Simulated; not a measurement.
The calculation used an electronic-structure code, DFT PBEsol, scalar-relativistic, plane waves, PAW.

Cutoff 420 eV; k points 9×9×9 on the computed 4-atom cell (Γ-centred); Gaussian smearing, width 0.02 eV; no spin polarisation.

```xyz
4
Lattice="1.9135 1.0521 6.8849 -1.7902 1.0336 6.8536 0.0456 -2.1832 6.8849" Properties=species:S:1:pos:R:3 pbc="T T T"
Ca    0.2303   -0.1329   16.0138
Ca    0.1568   -0.0905    4.5828
N     0.0775   -0.0447   10.5949
Cl   -0.2113    0.1220   -0.2566
```

**Question.** Is this geometry at equilibrium? Which atom feels the largest force?

**Answer.** It isn't. Atom 3 (N) feels (0.95, -0.55, -2.97) eV/Å, 3.163 eV/Å in size.

**Question.** Give all forces and the stress.

**Answer.**
| atom | Fx | Fy | Fz |
| --- | --- | --- | --- |
| Ca1 | 0.028 | -0.016 | -0.225 |
| Ca2 | -1.108 | 0.639 | 2.235 |
| N3 | 0.950 | -0.548 | -2.966 |
| Cl4 | 0.130 | -0.075 | 0.956 |
Stress (GPa, compression positive):
```
 0.68 -1.62 -1.33
-1.62 -1.19  0.77
-1.33  0.77 -2.83
```

Run time: the PBEsol single point behind this (4 atoms in its input) took 1.7 min of wall time on one thread (processor not recorded). The program was a development build.
